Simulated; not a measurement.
BeCo, one cell by several methods

```xyz
2
Lattice="2.6060 0.0000 0.0000 0.0000 2.6060 0.0000 0.0000 0.0000 2.6060" Properties=species:S:1:pos:R:3 pbc="T T T"
Be    0.0000    0.0000    0.0000
Co    1.3030    1.3030    1.3030
```

Atom numbers follow the list: Be1, Co2.

The geometry is COD entry 9008806, unchecked; take it as a test cell.

Other magnetic orders may lie lower; this is the state that the run reached.

Methods: DFT, PBE, PAW with the program's default frozen-core files, scalar-relativistic; DFT, PBE, all-electron PAW with datasets made for the crystal, scalar-relativistic; DFT, PBE, all-electron LAPW, scalar-relativistic.

For PAW: a Γ-centred 16×16×16 k mesh, Fermi–Dirac smearing of 0.05 eV, cutoff 420 eV, spin-polarised from start moments Co2 2 μB. The crystal-made all-electron datasets (AE datasets) take a cutoff of 280 eV at this cell. LAPW targets a basis error of 1 meV/atom. The runs share mesh, smearing and spin set-up. Plane-wave (PAW) pressures include the program's estimate of the Pulay term.

Stress and pressure are positive in compression.

Levels count from the Fermi level.

```
                              quantity     PAW  AE datasets    LAPW
                        pressure (GPa)   -2.89        -2.94   -2.95
               moment of the cell (μB)   0.402        0.402   0.402
highest filled spin-up level at X (eV)  -0.191       -0.194  -0.194
  lowest empty spin-up level at X (eV)   1.208        1.209   1.208
highest filled spin-up level at Γ (eV)  -0.287       -0.290  -0.290
  lowest empty spin-up level at Γ (eV)   7.610        7.612   7.612
highest filled spin-up level at R (eV)  -3.973       -3.974  -3.974
  lowest empty spin-up level at R (eV)   0.481        0.481   0.481
```

PAW's pressure differs from the LAPW value by +0.06 GPa. Datasets made for the crystal and LAPW share parts of one code, so their agreement isn't an independent check.

Time and hardware: 3 timed runs behind this (inputs of 2 atoms) took 18 to 40 s of wall time each, on one thread (processor not recorded). The program was a development build.
